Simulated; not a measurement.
## HfO₂ (Fm-3m), generalised stacking fault

Method: DFT PBE, scalar-relativistic, plane waves, PAW. Cutoff 420 eV, Γ-centred 6×6×3 k-points, Gaussian smearing of 0.05 eV. Spin–orbit coupling is left out, which matters for the heavy elements here. No spin polarisation. Energies are free energies at this smearing, counted from the undisturbed cell; pressure is positive in compression.

Reference structure (as given, not relaxed at this level; it stands at -2.5 GPa; this fluorite-type form isn't the usual structure):

```
Hf O
1.0
    -2.55750   -2.55750    0.00000
     2.55750   -2.55750    0.00000
     0.00000    0.00000   10.23000
Hf O
4 8
Cartesian
  0.0000 0.0000 9.5906
  0.0000 -2.5575 1.9181
  0.0000 0.0000 4.4756
  0.0000 -2.5575 7.0331
  -1.2788 -1.2788 0.6394
  1.2788 -1.2788 3.1969
  -1.2788 -1.2788 5.7544
  1.2788 -1.2788 8.3119
  -1.2788 -1.2788 3.1969
  1.2788 -1.2788 5.7544
  -1.2788 -1.2788 8.3119
  1.2788 -1.2788 0.6394
```

The cut lies on the cell's a–b face, a (0 0 1) plane (indices in the standard cell, whose axes needn't be the Cartesian ones shown) of area 13.08 Å², between layers 1.28 Å apart. Vector c is tilted by f times 1·a + 0·b (length 3.617 Å) with the atoms' Cartesian places fixed: one unrelaxed fault a cell.

```tsv
f	γ (mJ/m²)
0.0000	0
0.1000	369
0.2000	2479
0.3000	8434
0.4000	17712
0.5000	22850
```

(1) Predict the gap on the mesh (eV) at each point.

Results:

(1)
```csv
f,gap on the mesh (eV)
0.0000,3.72
0.1000,3.73
0.2000,3.40
0.3000,2.69
0.4000,2.01
0.5000,1.74
```

Cost: 6 runs of about 3.8 core-minutes in all, on Intel Xeon Platinum 8488C (Sapphire Rapids) (shared hosts).